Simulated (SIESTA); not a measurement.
Crystal: HfS2.

```
Hf S
1.0
     3.63966    0.00000    0.00000
    -1.81983    3.15204    0.00000
     0.00000    0.00000    6.05556
Hf S
1 2
Direct
  0.00000 0.00000 0.00000
  0.33333 0.66667 0.23605
  0.66667 0.33333 0.76395
```

The cell is a database's computed one.

* Program: SIESTA 5.4.2
* Task: relaxation of cell and atoms
* Functional: vdW-DF
* Potentials or basis: PseudoDojo 0.4 standard (PBE files)
* Basis: DZP (energy shift 0.002 Ry)
* Grid cutoff: 800 Ry
* Energy shift: 0.002 Ry
* k mesh: 8 × 8 × 5
* Occupations: fermi-dirac, width 0.05 eV
* Spin: no spin polarisation

At the start: pressure 4.9 GPa; volume 23.16 Å³/atom.

Task: Where does the relaxation end?

Result: Over 6 steps the energy falls by 17.9 meV/atom and the volume is 23.87 Å³/atom (+3.1 %); space group P-3m1 (No. 164, to 0.05 Å).

The path:
```
step  energy change (eV)  largest force (eV/Å)  pressure (GPa)  volume (Å³)
   1              0.0000                0.7377            4.86        69.47
   2             -0.0275                0.4653            3.40        69.83
   3             -0.0495                0.0174            0.83        70.57
   4             -0.0485                0.1611            0.09        70.78
   5             -0.0515                0.0210            0.55        70.88
   6             -0.0538                0.0031            0.05        71.62
```

Final structure:
```
Hf S
1.0
     3.68669    0.00000    0.00000
    -1.84335    3.19277    0.00000
     0.00000    0.00000    6.08459
Hf S
1 2
Direct
  0.00000 0.00000 0.00000
  0.33333 0.66667 0.24102
  0.66667 0.33333 0.75898
```

Caveat: semicore shells carry a single zeta, which can move pressures by several GPa and volumes by a few percent; the potentials were made for another functional, which shifts forces and pressure; the basis of atomic orbitals isn't converged, which shifts pressures, moduli and gaps.

Run time: the vdW-DF cell relaxation behind this (3 atoms in its input) took 6.3 min (wall time) on one thread of Arm Neoverse V2. Command: `siesta < HfS2.fdf > HfS2.out 2>&1`. The host was shared with other jobs.
